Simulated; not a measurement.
# What moves the pressure of LaAg?

```xyz
2
Lattice="3.7600 0.0000 0.0000 0.0000 3.7600 0.0000 0.0000 0.0000 3.7600" Properties=species:S:1:pos:R:3 pbc="T T T"
La    1.8800    1.8800    1.8800
Ag    0.0000    0.0000    0.0000
```

Atom numbers follow the list: La1, Ag2.

The cell is COD entry 9008798, as deposited and not checked against the literature; nothing was relaxed.

Computed with DFT, PBE, all-electron LAPW, scalar-relativistic.

Numerical set-up: a Γ-centred 9×9×9 k mesh, Fermi–Dirac smearing of 0.08 eV, basis error target 0.25 meV/atom, no spin polarisation.

Spin–orbit coupling is off unless a change turns it on.

In this reference run the pressure is 3.3 GPa (positive in compression). Each change below is made alone, on the same k mesh, with fractional coordinates held unless an atom is moved; x, y and z are the Cartesian axes.

Problem. One change shifts the pressure by 0.0 GPa. Which?
A. volume scaled by 0.98
B. z strained by +1 % at fixed volume
C. functional lda
D. volume scaled by 1.02
E. functional pbesol
F. functional r2scan

Solution. B. The others give: volume scaled by 1.02, -1.2 GPa; functional pbesol, -3.5 GPa; functional r2scan, -0.6 GPa; volume scaled by 0.98, +1.4 GPa; functional lda, -5.7 GPa.

Run times: 7 timed runs behind this (inputs of 2 atoms) took 15 to 33 s of wall time each (median 25 s), on one thread (processor not recorded). The program was a development build.
